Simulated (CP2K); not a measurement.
# V under changes of volume

One of the cells (13.891 Å³/atom); the others are scaled copies at fixed shape and fractional positions:

```
CELL_PARAMETERS angstrom
2.62293 0.00000 0.00000
-0.87431 2.47292 0.00000
-0.87431 -1.23646 2.14161
ATOMIC_POSITIONS crystal
V 0.00000 0.00000 0.00000
```

```yaml
Program: CP2K 2026.2
Functional: LDA
Potentials_or_basis: GTH_POTENTIALS V GTH-PADE-q13; TZVP-MOLOPT-PBE-GTH basis
Density_cutoff: 6123 eV
k_mesh: 12 × 12 × 12
Occupations: fermi-dirac, width 0.05 eV
Spin: collinear spin, ferromagnetic start
Starting_moments: "[2.0] μB"
```

```csv
volume (Å³/atom),energy over the lowest point (meV/atom),pressure (GPa)
13.058,0.00,-7.0
13.336,?,?
13.613,36.79,-13.9
13.891,63.46,-16.8
14.169,95.04,-19.5
14.447,131.08,-21.9
14.725,171.16,-24.1
```

Question: What does the run at 13.336 Å³/atom give?

Answer: Energy over the lowest point 15.47 meV/atom; pressure -10.6 GPa.

Worked out: A Birch-Murnaghan fit of order 3 (a polynomial in V^(-2/3)) to the other rows has no minimum within the range. It gives 15.51 meV/atom at 13.336 Å³/atom, against the run's 15.47, and -dE/dV = -10.7 GPa, against -10.6.

Energies are extrapolated to zero smearing.

Caveats: the basis of atomic orbitals isn't converged, which shifts pressures, moduli and gaps.

Cost: 7 timed runs behind this (LDA single point) took 1.8 to 3.3 min of wall time each (median 1.9 min), on one thread of Arm Neoverse V2. Launch command: `OMP_NUM_THREADS=1 cp2k.psmp -i v_eos.inp -o v_eos.out`. The hosts were shared, so the times are rough.
